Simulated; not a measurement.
Crystal: FeB.

```
Fe B
1.0
     1.45245   -3.79190    0.00000
     1.45245    3.79190    0.00000
     0.00000    0.00000    2.92077
Fe B
2 2
Direct
  0.14577 0.85423 0.25000
  0.85423 0.14577 0.75000
  0.43339 0.56661 0.25000
  0.56661 0.43339 0.75000
```

The cell comes from a database or a generator and needn't be the stable form of this composition.

* Program: an electronic-structure code
* Task: single point
* Functional: PBE
* Potentials or basis: built-in PAW
* Cutoff: 420 eV (not typed: the program's choice for these potentials)
* k mesh: 10 × 10 × 9
* Occupations: fermi-dirac, width 0.05 eV
* Spin: collinear spin, ferromagnetic start
* Starting moments: [3.0, 3.0, 0.0, 0.0] μB

On this cell: pressure 0.1 GPa; largest force 0.331 eV/Å; net moment 3.03 μB per cell; site moments Fe +1.53; B -0.04 μB; band gap on the k mesh none (metal or under the smearing width).

The same run follows on a disturbed copy (atoms moved at random, drawn with an rms of 0.05 Å):

```
Fe B
1.0
     1.45245   -3.79190    0.00000
     1.45245    3.79190    0.00000
     0.00000    0.00000    2.92077
Fe B
2 2
Direct
  0.14529 0.85165 0.23712
  0.86290 0.15483 0.75332
  0.43296 0.57361 0.23453
  0.56524 0.43560 0.74074
```

Question: What does the disturbed cell give?

Answer: The energy (extrapolated to zero smearing) moves by +6.6 meV/atom; pressure 0.2 GPa; largest force 0.728 eV/Å; net moment 3.03 μB per cell; site moments Fe +1.53, +1.51; B -0.04 μB; band gap on the k mesh none (metal or under the smearing width).

Forces on the atoms (eV/Å):
```
Fe   0.120  0.683  0.223
Fe  -0.234 -0.240 -0.587
B    0.030 -0.154  0.493
B    0.083 -0.289 -0.129
```

Stress tensor (GPa, compression positive):
```
-0.65 -0.09  0.19
-0.09 -1.22  0.10
 0.19  0.10  2.44
```

Of two timed runs behind this (PBE single point; inputs of 4 atoms), the shorter needed 19 s of wall time and the longer 2.6 min, on 2 threads of Intel Xeon at 2.7 GHz. Launch command: `dft run input.yaml --threads 2 --pin off --max-ram 5120MiB --backend cpu --events-out ev --progress --plain --runs-dir out`. The hosts were shared, and the program was a development build.
